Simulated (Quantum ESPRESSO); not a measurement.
**Co in Quantum ESPRESSO: the effect of strain**

Co:

```
CELL_PARAMETERS angstrom
2.47200 0.00000 0.00000
-1.23600 2.14081 0.00000
0.00000 0.00000 3.86030
ATOMIC_POSITIONS crystal
Co 0.66667 0.33333 0.75000
Co 0.33333 0.66667 0.25000
```

Alike in all runs:

```yaml
Program: Quantum ESPRESSO 7.5
Task: relaxation of the atoms
Functional: PBEsol
Potentials_or_basis: GBRV 1.5 PBEsol
Cutoff: 762 eV
Density_cutoff: 6095 eV
k_mesh: 7 × 7 × 4
Occupations: fermi-dirac, width 0.05 eV
Spin: collinear spin, ferromagnetic start
Starting_moments: "[2.0, 2.0] μB"
Kind_of_strain: uniaxial_z
Mixing_beta: 0.3
Most_SCF_iterations: 120
SCF_threshold: 4e-10 Ry
Most_ionic_steps: 40
Forc_conv_thr: 0.0004 Ry/bohr
```

Each run relaxes the cell or the atoms first.

| strain | pressure (GPa) | moment (μB) |
| --- | --- | --- |
| -0.04 | 4.3 | 3.16 |
| -0.02 | -1.3 | 3.20 |
| -0.01 | -3.6 | 3.22 |
| 0 | -5.8 | 3.25 |
| 0.01 | -7.8 | 3.27 |
| 0.02 | -9.5 | 3.30 |
| 0.04 | ? | ? |

**Question.** What does the run with strain 0.04 give?

**Answer.** Pressure -11.8 GPa; moment 3.45 μB.

Worked out: A parabola through the other rows of the pressure, of slope -114 GPa per unit of strain there, extrapolates to -12.2 GPa, against the run's -11.8. A straight line through the other rows of the moment, of slope 2.33 μB per unit of strain, extrapolates to 3.34 μB, against the run's 3.45.

Caveats: all runs use coarse meshes; the relaxation stopped at its first step, so nothing moved.

Cost: 6 timed runs behind this (PBEsol relaxation; inputs of 2 atoms) took 12 to 13 s of wall time each (median 13 s), on 2 MPI ranks of Arm Neoverse V2. Launch command: `OMP_NUM_THREADS=1 mpirun -n 2 pw.x -nk 2 -in pw.in > pw.out`. The hosts were shared, so the times are rough.
